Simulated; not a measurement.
A 3-atom cell of HfO2 (Fm-3m) from a materials database, relaxed with r2SCAN: space group Fm-3m (No. 225), cubic; conventional cell a = 5.058 Å, 10.79 Å³ an atom. Hf is surrounded by 8 O at 2.19 Å; O is surrounded by 4 Hf at 2.19 Å. One-shot G0W0@PBE in a plane-wave code on a 6×6×6 mesh (contour deformation, no spin-orbit coupling), from a PBE gap of 3.803 eV over the mesh points (the G0W0 gap is direct on the mesh); the number N of bands summed and the screening cutoff rise together. Calculated for a static, non-magnetic cell.

| N | cutoff (eV) | 1000/N | G0W0 gap (eV) |
| --- | --- | --- | --- |
| 115 | 120 | 8.696 | 5.116 |
| 258 | 220 | 3.876 | 5.246 |

Lay a straight line in 1000/N through these rows.
The slope is -0.0270 eV per unit of 1000/N and the intercept 5.351 eV.

Predict the gap at N = 459 (300 eV).
5.351 + (-0.0270) × 2.179 = 5.292 eV; the run gives 5.301 eV, +0.009 eV from the line.

With that run's result added, what limit do the last two rows suggest?
Their slope is (5.301 − 5.246)/(2.179 − 3.876) = -0.0324, which meets 1/N = 0 at 5.37 eV, against 5.351 eV from the first line. The slope steepens, so 1/N isn't yet asymptotic and the true limit probably lies higher still; the k mesh isn't extrapolated.

No spin-orbit coupling is included; it can move band edges with weight on the heavy atoms by tenths of an eV.

Run times: 3 timed runs behind this (inputs of 3 atoms) took 6.4 to 23 s of wall time each, on one NVIDIA H100 GPU, with 4 threads of AMD EPYC 7R13 (Zen 3). The hosts were shared, so the times are rough. The program was a development build.
